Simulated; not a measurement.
Crystal: HfBe2.

```
Hf Be
1.0
     3.77950    0.00000    0.00000
    -1.88975    3.27314    0.00000
     0.00000    0.00000    3.16996
Hf Be
1 2
Cartesian
  0.0000 0.0000 0.0000
  1.8898 1.0910 1.5850
  0.0000 2.1821 1.5850
```

The cell comes from a database or a generator and needn't be the stable form of this composition.

Base run:

```yaml
Program: an electronic-structure code
Functional: r2SCAN
Potentials_or_basis: all-electron LAPW, scalar-relativistic
Cutoff: 192 eV (chosen from the basis error)
Basis_error_allowed: 0.002 eV/atom
k_mesh: 8 × 8 × 8
Occupations: fermi-dirac, width 0.05 eV
Spin: no spin polarisation
```

Its results: pressure -0.1 GPa.

Q: The run is repeated on the same cell with these changes: functional from r2SCAN to LDA. What comes out?

A: Pressure -6.1 GPa.

Of two timed runs behind this (inputs of 3 atoms), the shorter needed 8.7 s of wall time and the longer 12 s, on 2 threads of Arm Neoverse V1. The hosts were shared, and the program was a development build.
